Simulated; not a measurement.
# Varying the input for NaI

All trials start from this input:

```yaml
crystal:
  lattice:
    - [-2.2145135, 2.2145135, 8.363772]
    - [2.2145135, -2.2145135, 8.363772]
    - [2.2145135, 2.2145135, -8.363772]
  atoms:
    - { symbol: Na, position: [0.25, 0.75, 0.5] }
    - { symbol: Na, position: [0.5, 0.5, 0.0] }
    - { symbol: I, position: [0.75, 0.25, 0.5] }
    - { symbol: I, position: [0.0, 0.0, 0.0] }
basis:
  ecutwfc: 420
kpoints:
  mp_grid: { grid: [6, 6, 6] }
hamiltonian:
  xc: pbe
scf:
  occupations: { method: gaussian, width: 0.1 }
output:
  forces: true
  stress: true
  eigenvalues: true
```

Command:

```bash
dft run input.yaml --threads 1 --pin off --max-ram 1331MiB --backend cpu --events-out ev --progress --plain --runs-dir out
```

The run converges in 8 SCF iterations on 30 irreducible k-points: pressure 0.08 GPa, gap on the sampled k-points 3.09 eV.

Settings here are deliberately varied, not converged. Each trial's input is given as a difference from the reference's; energies are extrapolated to zero smearing where there is one, and pressure is positive in compression. Charged cells sit in a uniform background, and their pressures hang on that convention.

Trial 1:

```diff
+total_charge: 2
 kpoints:
-  mp_grid: { grid: [6, 6, 6] }
+  mp_grid: { kspacing: 0.61 }
 hamiltonian:
-  xc: pbe
+  xc: lda
 scf:
-  occupations: { method: gaussian, width: 0.1 }
+  occupations: { method: fixed }
+  max_iter: 80
+  convergence: { dr2_threshold: "1e-10 eV" }
 output:
+  efg: {}
```

It warns that field gradients leave spin–orbit coupling out; that the bands looked metallic on the way. The run stops unconverged after 80 SCF iterations:

```text
Error: did not converge after 80 iterations: dr2 = 8.82e-4 (threshold 1.00e-10), under the density mixer `msr1`, which `scf.mixing.algorithm: auto` chose by the deck's other keys (type `scf.mixing.algorithm: msr1` to keep it); at k-index 12, counted from 0 in this SCF's own list of k-points …
```

Next try, with these keys changed back:

```diff
 scf:
-  max_iter: 80
-  convergence: { dr2_threshold: "1e-10 eV" }
```

It warns that field gradients leave spin–orbit coupling out; that the bands looked metallic on the way. The run stops unconverged after 100 SCF iterations:

```text
Error: did not converge after 100 iterations: dr2 = 8.46e-4 (threshold 1.00e-7), under the density mixer `msr1`, which `scf.mixing.algorithm: auto` chose by the deck's other keys (type `scf.mixing.algorithm: msr1` to keep it); at k-index 2, counted from 0 in this SCF's own list of k-points …
```

Next try, with these keys changed back:

```diff
 scf:
-  occupations: { method: fixed }
+  occupations: { method: gaussian, width: 0.1 }
```

The run converges in 10 SCF iterations on 13 irreducible k-points: pressure 0.62 GPa (with the neutralising background of the charged cell), no gap. It warns that field gradients leave spin–orbit coupling out.

Trial 2:

```diff
 kpoints:
-  mp_grid: { grid: [6, 6, 6] }
+  mp_grid: { grid: [2, 2, 2], shift: [0.25, 0.25, 0.25] }
 scf:
+  eigensolver: { kind: davidson }
+  max_iter: 77
+magnetization:
+  spin_polarized: true
+  initial_magnetization: 0.0
+  spin_locking: { lock_magnetization: hard }
```

The run converges in 9 SCF iterations on 2 irreducible k-points: energy 109 meV per atom below the reference, pressure -0.83 GPa, gap on the sampled k-points 4.99 eV, cell moment 0.00 μB. It warns that no starting moments were given; that the SCF threshold is loose for the stress.

Trial 3:

```diff
 kpoints:
-  mp_grid: { grid: [6, 6, 6] }
+  mp_grid: { kspacing: 1.0 }
 hamiltonian:
+  dispersion: d3bjatm
 scf:
-  occupations: { method: gaussian, width: 0.1 }
+  occupations: { method: cold, width: 0.17 }
+  max_iter: 40
+  self_checks: high
 output:
+  efg: {}
```

The run converges in 7 SCF iterations on 6 irreducible k-points: pressure -0.62 GPa, gap on the sampled k-points 3.10 eV. It warns that field gradients leave spin–orbit coupling out.

Trial 4:

```diff
 kpoints:
-  mp_grid: { grid: [6, 6, 6] }
+  mp_grid: { kspacing: 0.55 }
```

The run converges in 8 SCF iterations on 13 irreducible k-points: energy 2.18 meV per atom above the reference, pressure 0.11 GPa, gap on the sampled k-points 3.08 eV.

Trial 5:

```diff
 basis:
-  ecutwfc: 420
+  ecutwfc: high
+  ecutrho_ratio: 2
 kpoints:
-  mp_grid: { grid: [6, 6, 6] }
+  mp_grid: { kspacing: 0.95 }
 hamiltonian:
-  xc: pbe
+  xc: scan
 scf:
-  occupations: { method: gaussian, width: 0.1 }
+  occupations: { method: cold, width: 0.057 }
+  eigensolver: { real_solve: false }
+  convergence: { dr2_threshold: "1e-7 eV" }
+  max_iter: 99
+dielectric:
+  field_mesh: kpoints
```

The program refuses the input:

```text
Error: YAML parse error: error: line 12 column 12: expected `<number> [<unit>]`, got `high`
```

Next try, with these keys changed back:

```diff
 basis:
-  ecutwfc: high
+  ecutwfc: 420
```

The program refuses the input:

```text
Error: YAML parse error: error: line 17 column 7: hamiltonian.xc: unknown variant `scan`, expected one of `lda`, `lda-pw`, `pw92`, `pbe`, `pbesol`, `rpbe`, `revpbe`, `blyp`, `pbe0`, `revpbe0`, `b3lyp`, `b3lyp5`, `hse06`, `wpbeh`, `hiss`, `lc_wpbe`, `cam_b3lyp`, `hf`, `r2scan` …
```

Trial 6 (volume scaled):

```diff
 crystal:
   lattice:
-    - [-2.2145135, 2.2145135, 8.363772]
-    - [2.2145135, -2.2145135, 8.363772]
-    - [2.2145135, 2.2145135, -8.363772]
+    - [-2.3532717473, 2.3532717473, 8.8878339865]
+    - [2.3532717473, -2.3532717473, 8.8878339865]
+    - [2.3532717473, 2.3532717473, -8.8878339865]
+  symmetry: { detect: false }
 kpoints:
-  mp_grid: { grid: [6, 6, 6] }
+  mp_grid: { grid: [1, 1, 1] }
 scf:
-  occupations: { method: gaussian, width: 0.1 }
+  occupations: { method: tetrahedron_uncorrected }
+  max_iter: 300
```

The run converges in 7 SCF iterations on 1 irreducible k-point: energy 865 meV per atom above the reference, pressure 2.73 GPa, gap on the sampled k-points 2.57 eV. It warns that the tetrahedra were set aside for another filling of the bands.

Run times: 8 of the runs behind this (inputs of 4 atoms; 2 unconverged or failed) lasted 3.5 to 40 s of wall time each (median 9.8 s), on one thread (processor not recorded). For example: PBE+D3(BJ)+ATM single point, 7.1 s; PBE single point (4 runs), 3.5 to 16 s each; LDA single point, 10 s. Each time covers all that its run computed. The program was a development build.
